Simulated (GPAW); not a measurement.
# HgTe (P3_221) in GPAW: reference runs

How does HgTe come out in PBEsol? The cell is run as given.

Everything below comes from runs of GPAW 26.7.0. Logs are shortened: lines on timing, memory, paths and dates and some standing lists are left out, and cuts for length are marked. The log counts tension as positive stress, the text compression.

## (1) The crystal as given

Symmetry: P3_221, No. 154, trigonal system. Conventional cell: a = 4.663 Å, b = 4.663 Å, c = 10.408 Å, α = 90.00°, β = 90.00°, γ = 120.00°. Hg (site symmetry 2) is surrounded by 2 Te at 2.72 Å. Te (site symmetry 2) is surrounded by 2 Hg at 2.72 Å.

Measurements of this composition are mostly on another form, of space group No. 216.

## (2) Single point, PBEsol

run.py

```python
from ase import Atoms
from ase.dft.bandgap import bandgap
from ase.io import write
from ase.units import Bohr, GPa
from gpaw import GPAW, PW, setup_paths
from gpaw.elf import elf_from_dft_calculation

setup_paths.insert(0, '.')

atoms = Atoms(['Hg', 'Hg', 'Hg', 'Te', 'Te', 'Te'],
              cell=[[4.6629258666, 0.0, 0.0],
                    [-2.3314629333, 4.0382122564, 0.0],
                    [0.0, 0.0, 10.4080035]],
              scaled_positions=[[0.0, 0.31168083, 0.3333333333],
                                [0.31168083, 0.0, 0.6666666667],
                                [0.68831917, 0.68831917, 0.0],
                                [0.0, 0.4862828, 0.8333333333],
                                [0.4862828, 0.0, 0.1666666667],
                                [0.5137172, 0.5137172, 0.5]],
              pbc=True)

calc = GPAW(mode=PW(600),
            xc='PBEsol',
            kpts={'size': (7, 7, 3), 'gamma': True},
            occupations={'name': 'fermi-dirac', 'width': 0.05},
            nbands=44,
            convergence={'density': 1e-05, 'energy': 1e-05},
            maxiter=150,
            txt='gpaw.txt')
atoms.calc = calc
energy = atoms.get_potential_energy()
forces = atoms.get_forces()
stress = atoms.get_stress()
calc.write('gs.gpw')
write('result.traj', atoms)
print(f'Energy: {energy:.6f} eV')
print('Forces (eV/A):')
print(forces.round(4))
print('Stress (GPa):', (stress / GPa).round(3))
print('Fermi level:', round(calc.get_fermi_level(), 4), 'eV')
print(f'Gap: {bandgap(calc)[0]:.4f} eV, direct: {bandgap(calc, direct=True)[0]:.4f} eV')

# fields on the real-space grid
write('density.cube', atoms, data=calc.get_pseudo_density() * Bohr**3)
write('potential.cube', atoms, data=calc.get_electrostatic_potential())
write('elf.cube', atoms, data=elf_from_dft_calculation(calc).data)
```

Potentials or basis: PAW data sets generated in the run's folder for this functional, pw.

The run is started by

```console
$ gpaw-setup -f PBEsol Hg Te
$ OMP_NUM_THREADS=1 python run.py
```

gpaw.txt:

```text
__  _  _
 | _ |_)|_||  |
 |__||  | ||/\| - 26.7.0

Input parameters:
  mode=PW(ecut=600.0),
  convergence={'density': 1e-05, 'energy': 1e-05},
  kpts=MonkhorstPack(size=(7, 7, 3), gamma=True),
  maxiter=150,
  nbands=44,
  occupations=Occupations(name='fermi-dirac', width=0.05),
  xc=XC(name='PBEsol')

Diagonalizing LCAO Hamiltonian
Converting LCAO to pw mode

        Te

             Hg
              Te

         Hg

               Te
               Hg

Atoms  # Å, Bohr magnetons
|   | symbol |         x |        y |        z |    initial magnetic moments |
|---|--------|-----------|----------|----------|-----------------------------|
| 0 |     Hg | -0.726672 | 1.258633 | 3.469334 | ( 0.0000,  0.0000,  0.0000) |
| 1 |     Hg |  1.453345 | 0.000000 | 6.938669 | ( 0.0000,  0.0000,  0.0000) |
| 2 |     Hg |  1.604791 | 2.779579 | 0.000000 | ( 0.0000,  0.0000,  0.0000) |
| 3 |     Te | -1.133750 | 1.963713 | 8.673336 | ( 0.0000,  0.0000,  0.0000) |
| 4 |     Te |  2.267501 | 0.000000 | 1.734667 | ( 0.0000,  0.0000,  0.0000) |
| 5 |     Te |  1.197713 | 2.074499 | 5.204002 | ( 0.0000,  0.0000,  0.0000) |

Unit cell  # Å
| periodic |         x |        y |         z |   lengths |     angles |
|----------|-----------|----------|-----------|-----------|------------|
|      yes |  4.662926 | 0.000000 |  0.000000 |  4.662926 |  90.000000 |
|      yes | -2.331463 | 4.038212 |  0.000000 |  4.662926 |  90.000000 |
|      yes |  0.000000 | 0.000000 | 10.408003 | 10.408003 | 120.000000 |

Number of symmetries: 2
Symmetry operations  # r_c * U_cc + t_c -> r_c
|   | kind |            matrix            |
|---|------|------------------------------|
| 0 |  E   |  1, 0, 0,  0, 1, 0,  0, 0, 1 |
| 1 |  C2  |  0, 1, 0,  1, 0, 0,  0, 0,-1 |

BZ-sampling:
  Number of BZ points: 147
  Number of IBZ points: 44

  Monkhorst-Pack size: [7, 7, 3]
  Monkhorst-Pack shift: [0, 0, 0]

K-points  # in reciprocal-cell coordinates
|     |                                coordinates |     weight |
|-----|--------------------------------------------|------------|
|   0 | (  0.00000000,   0.00000000,   0.00000000) | 0.00680272 |
|   1 | (  0.00000000,   0.00000000,   0.33333333) | 0.01360544 |
|   2 | (  0.14285714,  -0.14285714,  -0.33333333) | 0.01360544 |
|   3 | (  0.14285714,  -0.14285714,   0.00000000) | 0.01360544 |
|   4 | (  0.14285714,  -0.14285714,   0.33333333) | 0.01360544 |
|   5 | (  0.14285714,   0.00000000,  -0.33333333) | 0.02721088 |
|   6 | (  0.14285714,   0.00000000,   0.00000000) | 0.02721088 |
|   7 | (  0.14285714,   0.00000000,   0.33333333) | 0.02721088 |
|   8 | (  0.14285714,   0.14285714,   0.00000000) | 0.01360544 |
|   9 | (  0.14285714,   0.14285714,   0.33333333) | 0.02721088 |
| ... |                                            |            |
|  43 | (  0.42857143,   0.42857143,   0.33333333) | 0.02721088 |

Plane wave coefficients: 6605
Cutoff: 600.0 eV

Spin-components: 1 (collinear spins)
Bands:           44
Projectors:      33
Spin-degeneracy: 2
Datatype:        complex128

Parallelization:
  kpt:    1
  domain: 1
  band:   1

Density:
  Valence electrons: 72.0
  Components: 1
  Grid points: [27 27 60]
  Charge: 0.0  # |e|

Potential:
  Grid points: [27 27 60]

species:
  Hg:
    name:    Mercury
    Z:       80.0
    valence: 18
    core:    62
    charge:  0.0  # [|e|]
    compensation charges:
      type: gauss
      rc: 0.41  # [Å]
      lmax: 2
    cutoffs:
      filter: 2.17  # [Å]
      core: 2.06  # [Å]
    projectors
    | kind |    occ | energy [eV] | rcut [Å] |
    |------|--------|-------------|----------|
    |   6s |  2.000 |      -6.832 |    1.307 |
    |   5p |  6.000 |     -66.590 |    1.291 |
    |   6p |  0.000 |      -1.002 |    1.291 |
    |   5d | 10.000 |      -9.910 |    1.302 |
    |    s |        |      20.379 |    1.307 |
    |    d |        |      17.301 |    1.302 |

    Using partial waves for Hg as LCAO basis

  Te:
    name:    Tellurium
    Z:       52.0
    valence: 6
    core:    46
    charge:  0.0  # [|e|]
    compensation charges:
      type: gauss
      rc: 0.36  # [Å]
      lmax: 2
    cutoffs:
      filter: 2.09  # [Å]
      core: 3.17  # [Å]
    projectors
    | kind |    occ | energy [eV] | rcut [Å] |
    |------|--------|-------------|----------|
    |   5s |  2.000 |     -15.132 |    1.180 |
    |   5p |  4.000 |      -5.970 |    1.196 |
    |    s |        |      12.080 |    1.180 |
    |    p |        |      21.241 |    1.196 |
    |    d |        |       0.000 |    1.238 |

    Using partial waves for Te as LCAO basis

Reference energy: -2153166.591409  # eV

eigensolver:
  PPCG
  Converge bands: occupied
  niter=2

density mixing:
  MSR1-Mixer
  Pratt-step length: 0.05
  Maximum mixing coefficient: 0.75
  Old densities: 10
  SVD Regularization: 0.005
  Good broyden scale: 1.0
  Trust region scale: 1.0
  Backstep threshold: 4.0
  History deletion threshold: 6.0
  Fourier metric: weight=20.0, sigma=0.015

occupation numbers:
  Fermi-Dirac:
    width: 0.0500  # eV

poisson solver:
  ecut: 4800.0  # eV

xc functional:
  name: PBEsol with 2 nearest neighbor stencil

convergence criteria:
- Maximum integral of absolute [dens]ity change: 1e-05 electrons / valence electron
- Maximum [total energy] change in last 3 cyles: 1e-05 eV / valence electron
- Maximum integral of absolute [eigenst]ate change: 4e-08 eV^2 / valence electron
maximum number of iterations: 150

SCF iterations
|iter     | |      energy | eigst |  dens |
|---------|-|-------------|-------|-------|
|iter:   1| |  -15.855232 | -0.02 |       |
|iter:   2| |  -15.720281 | -1.67 | -1.39 |
|iter:   3| |  -15.297942 | -1.59 | -1.44 |
|iter:   4| |  -15.318353 | -2.38 | -1.80 |
|iter:   5| |  -15.331306 | -3.07 | -2.25 |
|iter:   6| |  -15.332416 | -4.04 | -3.16 |
|iter:   7| |  -15.332621 | -4.36 | -3.66 |
|iter:   8| |  -15.332644c| -5.24 | -4.02 |
|iter:   9| |  -15.332647c| -5.68 | -4.11 |
|iter:  10| |  -15.332649c| -6.14 | -4.72 |
|iter:  11| |  -15.332650c| -6.92 | -5.25c|
|iter:  12| |  -15.332650c| -7.50c| -5.71c|

Converged in 12 steps
Energy contributions relative to reference atoms: (reference = -2153166.591409)

Energy contributions:
  Kinetic:          65.210908
  Coulomb:         -54.461053
  Zero:             -6.117478
  External:          0.000000
  Xc:              -19.965015
  Entropy:          -0.000025
  Spinorbit:         0.000000
  ----------------------------
  Free energy:     -15.332662
  Extrapolated:    -15.332650

dipole moment: (-18.068404, -31.295393, -36.159337)  # |e|*Ang

Fermi level: 4.865
Eigenvalues  # (at kpt = [0.000, 0.000, 0.000])
| band index |      eig [eV] | occ [0-2] |
|------------|---------------|-----------|
|          0 |       -58.887 |     2.000 |
|        ... |               |           |
|         28 |         0.062 |     2.000 |
|         29 |         2.762 |     2.000 |
|         30 |         2.873 |     2.000 |
|         31 |         3.292 |     2.000 |
|         32 |         3.292 |     2.000 |
|         33 |         4.336 |     2.000 |
[... 8 lines left out ...]
|         42 |         9.010 |     0.000 |
|         43 |         9.010 |     0.000 |

Gap: 0.674 eV
Transition (v -> c):
  (s=0, k=1, n=35, [0.00, 0.00, 0.33]) -> (s=0, k=0, n=36, [0.00, 0.00, 0.00])
Direct/indirect transitions are different
Direct gap: 0.822 eV
Transition at: (s=0, k=0, n=35, [0.00, 0.00, 0.00])

Forces  # eV/Ang
|        x |        y |        z |
|----------|----------|----------|
| -0.03071 |  0.05319 |  0.00003 |  # Hg   0
|  0.06142 | -0.00000 | -0.00003 |  # Hg   1
| -0.03068 | -0.05314 |  0.00000 |  # Hg   2
| -0.00418 |  0.00721 | -0.00002 |  # Te   3
|  0.00833 | -0.00002 |  0.00002 |  # Te   4
| -0.00417 | -0.00722 |  0.00000 |  # Te   5

Stress tensor  # eV/Ang^3
|        x |         y |         z |
|----------|-----------|-----------|
| 0.009977 |  0.000000 |  0.000000 |
| 0.000000 |  0.009977 | -0.000000 |
| 0.000000 | -0.000000 |  0.011295 |

# Writing to gs.gpw (mode='')
```

Wall time 5.1 min (1 thread of Arm Neoverse V1, shared host); peak memory 0.48 GiB.

Results:

| Quantity | Value |
| --- | --- |
| Free energy | -15.3327 eV |
| Pressure | -1.7 GPa |
| Largest force | 0.061 eV/Å |
| Band gap on the k mesh | 0.67 eV, indirect (least direct gap 0.82 eV) |

Forces in eV/Å, atoms in the order of the input:
```
Hg  -0.031  0.053  0.000
Hg   0.061  0.000  0.000
Hg  -0.031 -0.053  0.000
Te  -0.004  0.007  0.000
Te   0.008  0.000  0.000
Te  -0.004 -0.007  0.000
```

Caveat: spin-orbit coupling is left out, which moves the levels of the heavy elements; an odd mesh through Γ misses points on the zone boundary, where band edges often lie.
